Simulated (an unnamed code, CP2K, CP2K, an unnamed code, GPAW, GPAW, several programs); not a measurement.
# What cheap methods get right for BaTiO3

Aim: run BaTiO3 through methods of unlike cost and see what each gets.

Method: no spin polarisation, static lattice; gaps from single points on the cell relaxed beforehand with r²SCAN, in CP2K, the unnamed code, GPAW (versions at each run).

**What is known from experiment.**

Bulk $\mathrm{BaTiO_3}$ is a cubic perovskite ($Pm\bar{3}m$) above its Curie point and tetragonal just below it. In single crystals made by solid-state growth, the permittivity at 500 kHz peaks near $136\,^{\circ}\mathrm{C}$ on cooling, while the longitudinal acoustic mode seen by Brillouin scattering jumps near $132\,^{\circ}\mathrm{C}$ [3]. The dielectric constant of a sintered ceramic also places the transition at $132\,^{\circ}\mathrm{C}$ [4]. Calorimetry on a commercial reagent gives 398 K [2], but its 25 K steps fix the transition less closely. Above the transition, the Brillouin shifts for phonons along $\langle 100\rangle$, in backscattering at 532 nm, are about 53 GHz (longitudinal) and 41 GHz (transverse) [3]. A static calculation on the ideal cubic cell finds unstable polar modes, which anharmonic motion stabilises in the hot crystal.

At room temperature the bulk is tetragonal, but fine powders can look cubic. Diffuse reflectance of nanocrystalline powders described as cubic, read from the first derivative of the spectrum, gives optical gaps of 3.20 eV for a sol-gel product calcined at $700\,^{\circ}\mathrm{C}$, with minor $\mathrm{Ba_2TiO_4}$, and 3.28 eV for a commercial nanocrystalline reference [1]. Kubelka-Munk analysis of the same samples gives gaps 0.1 to 0.2 eV lower [1], so the choice of reading matters about as much as the difference between the powders. Local off-centring of titanium, which can persist in powders that look cubic on average, tends to widen the gap relative to the ideal cubic cell.

Sources

[1] "Influence of Rapid Heat Treatment on the Photocatalytic Activity and Stability of Barium Titanates Against a Broad Range of Pollutants" (2024, doi:10.3390/molecules29225350)
[2] "Heat Capacity and Thermodynamic Functions of Titanium-Manganites of Lanthanum, Lithium and Sodium of LaLi2TiMnO6 and LaNa2TiMnO6" (2023, doi:10.3390/molecules28135194)
[3] "Precursor Phenomena of Barium Titanate Single Crystals Grown Using a Solid-State Single Crystal Growth Method Studied with Inelastic Brillouin Light Scattering and Birefringence Measurements" (2018, doi:10.3390/molecules23123171)
[4] "BaTiO3 Functional Perovskite as Photocathode in Microbial Fuel Cells for Energy Production and Wastewater Treatment" (2023, doi:10.3390/molecules28041894)

The runs below aren't set against these values.

### Step 1. The structure to begin with

Symmetry: Pm-3m, No. 221, cubic system. Conventional cell: a = 3.994 Å, b = 3.994 Å, c = 3.994 Å, α = 90.00°, β = 90.00°, γ = 90.00°. Ba (site symmetry m-3m) has 12 O at 2.82 Å as nearest neighbours. Ti (site symmetry m-3m) is surrounded by 6 O at 2.00 Å. O (site symmetry 4/mmm) is surrounded by 2 Ti at 2.00 Å and 4 Ba at 2.82 Å.

As a file:

```
Ba Ti O
1.0
     3.99410    0.00000    0.00000
     0.00000    3.99410    0.00000
     0.00000    0.00000    3.99410
Ba Ti O
1 1 3
Direct
  0.00000 0.00000 0.00000
  0.50000 0.50000 0.50000
  0.50000 0.50000 0.00000
  0.50000 0.00000 0.50000
  0.00000 0.50000 0.50000
```

The structure type (cubic perovskite) is imposed and need not be the compound's stable one.

### Step 2. PBE/DZVP (small basis, CP2K 2026.2)

A small atomic basis brings errors of its own in gap and pressure, and the grid adds noise to the pressure.

Contents of run.inp:

```
&GLOBAL
 PROJECT run
 RUN_TYPE ENERGY_FORCE
 PRINT_LEVEL LOW
&END GLOBAL
&FORCE_EVAL
 METHOD QS
 STRESS_TENSOR ANALYTICAL
 &DFT
  BASIS_SET_FILE_NAME BASIS_MOLOPT
  POTENTIAL_FILE_NAME GTH_POTENTIALS
  &QS
   EXTRAPOLATION USE_GUESS
  &END QS
  &MGRID
   CUTOFF 500
   REL_CUTOFF 50
  &END MGRID
  &XC
   &XC_FUNCTIONAL PBE
   &END XC_FUNCTIONAL
  &END XC
  &KPOINTS
   SCHEME MONKHORST-PACK 5 5 5
   SYMMETRY F
   FULL_GRID F
  &END KPOINTS
  &SCF
   ADDED_MOS 11
   EPS_SCF 1e-6
   MAX_SCF 80
   &DIAGONALIZATION
   &END DIAGONALIZATION
   &MIXING
    METHOD BROYDEN_MIXING
    ALPHA 0.3
   &END MIXING
   &SMEAR
    METHOD FERMI_DIRAC
    ELECTRONIC_TEMPERATURE [K] 232
   &END SMEAR
   &PRINT
    &ITERATION_INFO
    &END ITERATION_INFO
   &END PRINT
  &END SCF
  &PRINT
   &BAND_STRUCTURE
    FILE_NAME bands.bs
    ADDED_MOS 6
    &KPOINT_SET
     UNITS B_VECTOR
     SPECIAL_POINT 0.00000000 0.00000000 0.00000000
     NPOINTS 0
    &END KPOINT_SET
    &KPOINT_SET
     UNITS B_VECTOR
     SPECIAL_POINT 0.00000000 0.50000000 0.00000000
     NPOINTS 0
    &END KPOINT_SET
    &KPOINT_SET
     UNITS B_VECTOR
     SPECIAL_POINT 0.50000000 0.50000000 0.00000000
     NPOINTS 0
    &END KPOINT_SET
    &KPOINT_SET
     UNITS B_VECTOR
     SPECIAL_POINT 0.50000000 0.50000000 0.50000000
     NPOINTS 0
    &END KPOINT_SET
    &KPOINT_SET
     UNITS B_VECTOR
     SPECIAL_POINT 0.25000000 0.00000000 0.00000000
     NPOINTS 0
    &END KPOINT_SET
    &KPOINT_SET
     UNITS B_VECTOR
     SPECIAL_POINT 0.00000000 0.25000000 0.00000000
     NPOINTS 0
    &END KPOINT_SET
    &KPOINT_SET
     UNITS B_VECTOR
     SPECIAL_POINT 0.00000000 0.00000000 0.25000000
     NPOINTS 0
    &END KPOINT_SET
    &KPOINT_SET
     UNITS B_VECTOR
     SPECIAL_POINT 0.25000000 0.25000000 0.00000000
     NPOINTS 0
    &END KPOINT_SET
    &KPOINT_SET
     UNITS B_VECTOR
     SPECIAL_POINT 0.25000000 0.00000000 0.25000000
     NPOINTS 0
    &END KPOINT_SET
    &KPOINT_SET
     UNITS B_VECTOR
     SPECIAL_POINT 0.00000000 0.25000000 0.25000000
     NPOINTS 0
    &END KPOINT_SET
    &KPOINT_SET
     UNITS B_VECTOR
     SPECIAL_POINT 0.25000000 0.25000000 0.25000000
     NPOINTS 0
    &END KPOINT_SET
   &END BAND_STRUCTURE
  &END PRINT
 &END DFT
 &SUBSYS
  &CELL
   A 3.99409652 0.00000000 0.00000000
   B 0.00000000 3.99409652 0.00000000
   C 0.00000000 -0.00000000 3.99409652
  &END CELL
  &COORD
   SCALED
   Ba -0.00000000 -0.00000000 -0.00000000
   Ti 0.50000000 0.50000000 0.50000000
   O 0.50000000 0.50000000 -0.00000000
   O 0.50000000 0.00000000 0.50000000
   O 0.00000000 0.50000000 0.50000000
  &END COORD
  &KIND Ba
   BASIS_SET DZVP-MOLOPT-SR-GTH
   POTENTIAL GTH-PBE
  &END KIND
  &KIND Ti
   BASIS_SET DZVP-MOLOPT-SR-GTH
   POTENTIAL GTH-PBE
  &END KIND
  &KIND O
   BASIS_SET DZVP-MOLOPT-SR-GTH
   POTENTIAL GTH-PBE
  &END KIND
 &END SUBSYS
 &PRINT
  &STRESS_TENSOR
  &END STRESS_TENSOR
  &FORCES
  &END FORCES
 &END PRINT
&END FORCE_EVAL
```

The run is started by

```sh
$ cp2k.psmp -i run.inp
```

Log (excerpt; [...] marks lines left out):

```text
[...]
 CP2K| version string:                                       CP2K version 2026.2
[...]
                             - Atoms:                                          5
[...]
                             - Spherical basis functions:                     79
[...]
 Number of electrons:                                                         40
[...]
     1 NoMix/Diag. 0.30E+00     1.96151376      -132.8217999545 -1.33E+02
[...]
    14 Broy./Diag. 0.30E+00     0.00000006      -132.1218398837 -4.95E-06
  *** SCF run converged in    14 steps ***
[...]
  Overlap energy of the core charge distribution:               0.00000000000001
  Self energy of the core charge distribution:               -283.71747647941447
  Core Hamiltonian energy:                                     72.82985955154000
  Hartree energy:                                             100.54021781633357
  Exchange-correlation energy:                                -21.77444077220879
  Electronic entropic energy:                                  -0.00000000000017
  Fermi energy:                                                 0.35515673437870
  Total energy:                                              -132.12183988374989
  Total energy (extrapolated to T->0):                       -132.12183988374980
[...]
 ENERGY| Total FORCE_EVAL ( QS ) energy [hartree]           -132.121839108057230
 FORCES| Atomic forces [hartree/bohr]
 FORCES|   Atom     x               y               z               |f|
 FORCES|      1 -1.49390135E-10 -1.49379844E-10 -1.49360438E-10   2.58728218E-10
 FORCES|      2  9.09548607E-10  9.09558733E-10  9.09577419E-10   1.57540688E-09
 FORCES|      3  6.87678488E-11  6.87588453E-11  1.22640342E-10   1.56516611E-10
 FORCES|      4  6.87691017E-11  1.22650847E-10  6.87626251E-11   1.56527053E-10
 FORCES|      5  1.22655824E-10  6.87645794E-11  6.87599936E-11   1.56527810E-10
 FORCES| Sum     1.02035125E-09  1.02035316E-09  1.02037994E-09
 FORCES| Total atomic force                                       1.76731787E-09
 STRESS| Analytical stress tensor [bar]
 STRESS|                        x                   y                   z
 STRESS|      x        5.42808933977E+04   1.39115719646E-04   1.39115304758E-04
 STRESS|      y        1.39115719646E-04   5.42808813420E+04   1.39119663897E-04
 STRESS|      z        1.39115304758E-04   1.39119663897E-04   5.42808554756E+04
 STRESS| 1/3 Trace                                             5.42808767384E+04
 STRESS| Determinant                                           1.59933912329E+14
[...]
```

Gap 1.68 eV; pressure 5.4 GPa.

Further single points at scaled volumes (the reference cell, shape and fractional coordinates held; logs not shown):

```csv
volume (Å³/atom),"energy (meV/atom, from the lowest)"
11.21,186.2
11.98,56.0
12.74,0.2
13.51,0.0
14.27,37.7
```

A third-order Birch-Murnaghan fit gives V₀ = 13.13 Å³ an atom and B₀ = 164 GPa, with shape and fractional coordinates held.

### Step 3. PBE/SZV (small basis, CP2K 2026.2)

Contents of run.inp:

```
&GLOBAL
 PROJECT run
 RUN_TYPE ENERGY_FORCE
 PRINT_LEVEL LOW
&END GLOBAL
&FORCE_EVAL
 METHOD QS
 STRESS_TENSOR ANALYTICAL
 &DFT
  BASIS_SET_FILE_NAME BASIS_MOLOPT
  POTENTIAL_FILE_NAME GTH_POTENTIALS
  &QS
   EXTRAPOLATION USE_GUESS
  &END QS
  &MGRID
   CUTOFF 500
   REL_CUTOFF 50
  &END MGRID
  &XC
   &XC_FUNCTIONAL PBE
   &END XC_FUNCTIONAL
  &END XC
  &KPOINTS
   SCHEME MONKHORST-PACK 5 5 5
   SYMMETRY F
   FULL_GRID F
  &END KPOINTS
  &SCF
   ADDED_MOS 11
   EPS_SCF 1e-6
   MAX_SCF 80
   &DIAGONALIZATION
   &END DIAGONALIZATION
   &MIXING
    METHOD BROYDEN_MIXING
    ALPHA 0.3
   &END MIXING
   &SMEAR
    METHOD FERMI_DIRAC
    ELECTRONIC_TEMPERATURE [K] 232
   &END SMEAR
   &PRINT
    &ITERATION_INFO
    &END ITERATION_INFO
   &END PRINT
  &END SCF
  &PRINT
   &BAND_STRUCTURE
    FILE_NAME bands.bs
    ADDED_MOS 6
    &KPOINT_SET
     UNITS B_VECTOR
     SPECIAL_POINT 0.00000000 0.00000000 0.00000000
     NPOINTS 0
    &END KPOINT_SET
    &KPOINT_SET
     UNITS B_VECTOR
     SPECIAL_POINT 0.00000000 0.50000000 0.00000000
     NPOINTS 0
    &END KPOINT_SET
    &KPOINT_SET
     UNITS B_VECTOR
     SPECIAL_POINT 0.50000000 0.50000000 0.00000000
     NPOINTS 0
    &END KPOINT_SET
    &KPOINT_SET
     UNITS B_VECTOR
     SPECIAL_POINT 0.50000000 0.50000000 0.50000000
     NPOINTS 0
    &END KPOINT_SET
    &KPOINT_SET
     UNITS B_VECTOR
     SPECIAL_POINT 0.25000000 0.00000000 0.00000000
     NPOINTS 0
    &END KPOINT_SET
    &KPOINT_SET
     UNITS B_VECTOR
     SPECIAL_POINT 0.00000000 0.25000000 0.00000000
     NPOINTS 0
    &END KPOINT_SET
    &KPOINT_SET
     UNITS B_VECTOR
     SPECIAL_POINT 0.00000000 0.00000000 0.25000000
     NPOINTS 0
    &END KPOINT_SET
    &KPOINT_SET
     UNITS B_VECTOR
     SPECIAL_POINT 0.25000000 0.25000000 0.00000000
     NPOINTS 0
    &END KPOINT_SET
    &KPOINT_SET
     UNITS B_VECTOR
     SPECIAL_POINT 0.25000000 0.00000000 0.25000000
     NPOINTS 0
    &END KPOINT_SET
    &KPOINT_SET
     UNITS B_VECTOR
     SPECIAL_POINT 0.00000000 0.25000000 0.25000000
     NPOINTS 0
    &END KPOINT_SET
    &KPOINT_SET
     UNITS B_VECTOR
     SPECIAL_POINT 0.25000000 0.25000000 0.25000000
     NPOINTS 0
    &END KPOINT_SET
   &END BAND_STRUCTURE
  &END PRINT
 &END DFT
 &SUBSYS
  &CELL
   A 3.99409652 0.00000000 0.00000000
   B 0.00000000 3.99409652 0.00000000
   C 0.00000000 -0.00000000 3.99409652
  &END CELL
  &COORD
   SCALED
   Ba -0.00000000 -0.00000000 -0.00000000
   Ti 0.50000000 0.50000000 0.50000000
   O 0.50000000 0.50000000 -0.00000000
   O 0.50000000 0.00000000 0.50000000
   O 0.00000000 0.50000000 0.50000000
  &END COORD
  &KIND Ba
   BASIS_SET SZV-MOLOPT-SR-GTH
   POTENTIAL GTH-PBE
  &END KIND
  &KIND Ti
   BASIS_SET SZV-MOLOPT-SR-GTH
   POTENTIAL GTH-PBE
  &END KIND
  &KIND O
   BASIS_SET SZV-MOLOPT-SR-GTH
   POTENTIAL GTH-PBE
  &END KIND
 &END SUBSYS
 &PRINT
  &STRESS_TENSOR
  &END STRESS_TENSOR
  &FORCES
  &END FORCES
 &END PRINT
&END FORCE_EVAL
```

The run is started by

```sh
$ cp2k.psmp -i run.inp
```

Log (excerpt; [...] marks lines left out):

```text
[...]
 CP2K| version string:                                       CP2K version 2026.2
[...]
                             - Atoms:                                          5
[...]
                             - Spherical basis functions:                     27
[...]
 Number of electrons:                                                         40
[...]
     1 NoMix/Diag. 0.30E+00     1.94074946      -132.6305271474 -1.33E+02
[...]
    14 Broy./Diag. 0.30E+00     0.00000004      -131.8158756828 -7.83E-07
  *** SCF run converged in    14 steps ***
[...]
  Overlap energy of the core charge distribution:               0.00000000000001
  Self energy of the core charge distribution:               -283.71747647941447
  Core Hamiltonian energy:                                     76.77697853855801
  Hartree energy:                                              97.49229408763284
  Exchange-correlation energy:                                -22.36767182960633
  Electronic entropic energy:                                  -0.00000000000000
  Fermi energy:                                                 0.45321538861269
  Total energy:                                              -131.81587568282995
  Total energy (extrapolated to T->0):                       -131.81587568282995
[...]
 ENERGY| Total FORCE_EVAL ( QS ) energy [hartree]           -131.815873730008008
 FORCES| Atomic forces [hartree/bohr]
 FORCES|   Atom     x               y               z               |f|
 FORCES|      1 -1.41342291E-09 -1.41342752E-09 -1.41342836E-09   2.44812610E-09
 FORCES|      2  1.72452014E-09  1.72459905E-09  1.72453852E-09   2.98701267E-09
 FORCES|      3 -2.08988962E-11 -2.03684357E-11  1.26331156E-09   1.26364858E-09
 FORCES|      4 -2.03413424E-11  1.26328316E-09 -2.08799756E-11   1.26361944E-09
 FORCES|      5  1.26330529E-09 -2.09325405E-11 -2.03650474E-11   1.26364282E-09
 FORCES| Sum     1.53316228E-09  1.53315371E-09  1.53317670E-09
 FORCES| Total atomic force                                       2.65551835E-09
[...]
```

Gap 1.24 eV; pressure 16.0 GPa.

Further single points at scaled volumes (the reference cell, shape and fractional coordinates held; logs not shown):

```csv
volume (Å³/atom),"energy (meV/atom, from the lowest)"
11.21,358.3
11.98,159.3
12.74,47.5
13.51,1.2
14.27,0.0
```

A third-order Birch-Murnaghan fit gives V₀ = 13.89 Å³ an atom and B₀ = 149 GPa, with shape and fractional coordinates held.

### Step 4. coarse PBE (low cutoff and mesh, the unnamed code)

Contents of input.yaml:

```yaml
crystal:
  lattice:
    - [3.9940965246, 0.0, 0.0]
    - [0.0, 3.9940965246, 0.0]
    - [0.0, 0.0, 3.9940965246]
  atoms:
    - { symbol: Ba, position: [0.0, 0.0, 0.0] }
    - { symbol: Ti, position: [0.5, 0.5, 0.5] }
    - { symbol: O, position: [0.5, 0.5, 0.0] }
    - { symbol: O, position: [0.5, 0.0, 0.5] }
    - { symbol: O, position: [0.0, 0.5, 0.5] }
kpoints:
  mp_grid: { grid: [2, 2, 2] }
  band_path:
    path: [[0.0, 0.0, 0.0], [0.0, 0.5, 0.0], [0.5, 0.5, 0.0], [0.5, 0.5, 0.5]]
    npoints: 1
hamiltonian:
  xc: pbe
scf:
  occupations: { method: fermi_dirac, width: 0.02 }
  n_extra_bands: 5
output:
  forces: true
  stress: true
  eigenvalues: true
basis:
  ecutwfc: 260
```

The run is started by

```sh
$ dft run input.yaml --threads 2 --pin off --max-ram 3686MiB --backend cpu --events-out ev --progress --plain --runs-dir out
```

Log (excerpt; [...] marks lines left out):

```text
Warning: basis.ecutwfc = 260 eV is below the records' recommended 420 eV, and the density's cutoff is lower with it unless basis.ecutrho_ratio is high enough to keep the records' density cutoff: compare with a run at a higher cutoff
Warning: RAYON_NUM_THREADS=2 ignored (pool sized by the plan → 2); use --threads N
scf.n_extra_bands = 5 over 20 filled bands (N_el = 40.0): the run solves 25 bands
[...]
Pseudopotentials: kind: paw
Pseudopotential: Ba, paw, valence charge 10, recommended cutoff 420 eV (normal), Ba.paw
Pseudopotential: Ti, paw, valence charge 12, recommended cutoff 420 eV (normal), Ti.paw
Pseudopotential: O, paw, valence charge 6, recommended cutoff 420 eV (normal), O.paw
Functional definition: PBE
[...]
Crystal: 5 atoms, lattice volume = 63.717 Å³
Basis set: ecut = 260 eV, 619 PW (Γ), exchange–correlation on 48×48×48 points (8 copies of the dense FFT grid, shifted against one another)
Bands: 25, of which v1, the nominal top of the filled ones, is band 20 counted from 1 (19 counted from 0)
Symmetry: 48 space group operations
Space group: Pm-3m (ITA 221), of the structure as read, at distance tolerance 4.0e-5 Å
k-points: 4 of 8
[...]
SCF iter   1: F=—  HF=-10154.373702 eV  |F-HF|=—  |Δ(HF+E_count)|=         —  Δρ=3.71e-2  dr2=2.77e-1  ethr=1.77e-3  ⟨swp⟩=6.2  Hψ=471  notcnv=0
[...]
SCF iter   7: F=-10154.302387 eV  HF=-10154.302387 eV  |F-HF|=1.61e-9  |Δ(HF+E_count)|=   4.21e-8  Δρ=3.86e-6  dr2=7.39e-9  ethr=2.50e-10  ⟨swp⟩=7.8  Hψ=375  notcnv=0
[...]
NSCF: frozen V_eff on 4 k-points
SCF converged after 7 iterations
Free energy (F): -10154.302387 eV
[...]
E sigma→0 (E₀):  -10154.302387 eV
Fermi energy:    11.213024 eV
[...]
--- Forces (eV/Å), atoms counted from 1 ---
  atom   1  Ba     0.00000000    -0.00000000     0.00000000
  atom   2  Ti     0.00000000     0.00000000    -0.00000000
  atom   3  O     -0.00000000    -0.00000000     0.00000000
  atom   4  O      0.00000000    -0.00000000     0.00000000
  atom   5  O      0.00000000     0.00000000     0.00000000
[...]
--- Stress (GPa, compression-positive) ---
       -0.343363       0.000000       0.000000
        0.000000      -0.343363       0.000000
        0.000000       0.000000      -0.343363
  P = ⅓ Tr σ = -0.3434 GPa (-3.434 kbar)
--- Band table (eV) ---
[... band rows left out ...]
[...]
```

Wall time 0.57 s (2 threads of Arm Neoverse V1, shared host); peak memory 0.28 GiB.

Gap 1.41 eV; pressure -0.3 GPa.

Further single points at scaled volumes (the reference cell, shape and fractional coordinates held; logs not shown):

```csv
volume (Å³/atom),"energy (meV/atom, from the lowest)"
11.72,162.1
12.23,56.5
12.74,0.0
13.25,105.4
13.76,106.6
14.27,164.4
```

No fit is made from these points.

### Step 5. GLLB-SC (model potential, GPAW 26.7.0)

GLLB-SC adds a derivative discontinuity to the Kohn-Sham gap; it has no energy to relax with.

Contents of run.py:

```python
import json
from ase import Atoms
from gpaw import GPAW, PW, FermiDirac

atoms = Atoms(['Ba', 'Ti', 'O', 'O', 'O'],
              cell=[[3.99409652, 0.0, 0.0], [0.0, 3.99409652, 0.0], [0.0, 0.0, 3.99409652]],
              scaled_positions=[[0.0, 0.0, 0.0], [0.5, 0.5, 0.5], [0.5, 0.5, 0.0], [0.5, 0.0, 0.5], [0.0, 0.5, 0.5]],
              pbc=True)
calc = GPAW(mode=PW(400), xc='GLLBSC', kpts={'size': (4, 4, 4), 'gamma': True},
            occupations=FermiDirac(0.02), maxiter=100, legacy_gpaw=True, txt='gpaw.txt')
atoms.calc = calc
res = {'energy': atoms.get_potential_energy(force_consistent=True)}
res['electrons'] = calc.get_number_of_electrons()
res['k'] = calc.get_ibz_k_points().tolist()
res['levels'] = [calc.get_eigenvalues(kpt=i).tolist() for i in range(len(res['k']))]
points = [[0.0, 0.0, 0.0], [0.0, 0.5, 0.0], [0.5, 0.5, 0.0], [0.5, 0.5, 0.5]]
bands = calc.fixed_density(kpts=points, symmetry='off', nbands=round(res['electrons']) // 2 + 6, convergence={'bands': -2}, txt='bands.txt')
res['points'] = [bands.get_eigenvalues(kpt=i).tolist() for i in range(len(points))]
homo, lumo = bands.get_homo_lumo()
potential = calc.hamiltonian.xc.response.calculate_discontinuity_potential(homo, lumo)
res['discontinuity'] = bands.hamiltonian.xc.response.calculate_discontinuity(potential)
json.dump(res, open('results.json', 'w'))
print('free energy (eV):', round(res['energy'], 5))
```

The run is started by

```sh
$ python run.py
```

Log (excerpt; [...] marks lines left out):

```text
[...]
  mode: {ecut: 400.0,
[...]
    cutoffs:
[...]
  Cutoff energy: 400.000 eV
[...]
  Total Charge: 0.000000
[...]
Number of atoms: 5
[...]
Number of bands in calculation: 28
Number of valence electrons: 40
[...]
iter:   1   -50.544959
[...]
iter:  17   -34.645288c  -7.57c -4.22c
Converged after 17 iterations.
Dipole moment: (-0.000000, -0.000000, -0.000000) |e|*Ang
Energy contributions relative to reference atoms: (reference = -250489.036021)
Kinetic:         +9.935426
Potential:       -4.885261
External:        +0.000000
XC:             -39.221937
Entropy (-ST):   -0.000000
Local:           -0.473517
SIC:             +0.000000
--------------------------
Free energy:    -34.645288
Extrapolated:   -34.645288
GLLBSC response reference energy: 5.45963 eV (from HOMO)
[...]
 Kpt  Band  Eigenvalues  Occupancy
  0    18      5.36619    2.00000
  0    19      5.36619    2.00000
  0    20      8.28242    0.00000
  0    21      8.28242    0.00000
  1    18      5.01846    2.00000
  1    19      5.01846    2.00000
  1    20      8.35477    0.00000
  1    21      9.11415    0.00000
Fermi level: 6.10124
Gap: 2.823 eV
Transition (v -> c):
  (s=0, k=9, n=19, [0.50, 0.50, 0.50]) -> (s=0, k=0, n=20, [0.00, 0.00, 0.00])
Direct/indirect transitions are different
Direct gap: 2.916 eV
Transition at: (s=0, k=0, n=19, [0.00, 0.00, 0.00])
free energy (eV): -34.64529
```

Hardware: 1 thread of Arm Neoverse V1, shared host.

Kohn-Sham gap 2.82 eV; with the derivative discontinuity of 0.75 eV the gap is 3.58 eV.

(Part 1 of 2 ends here.)
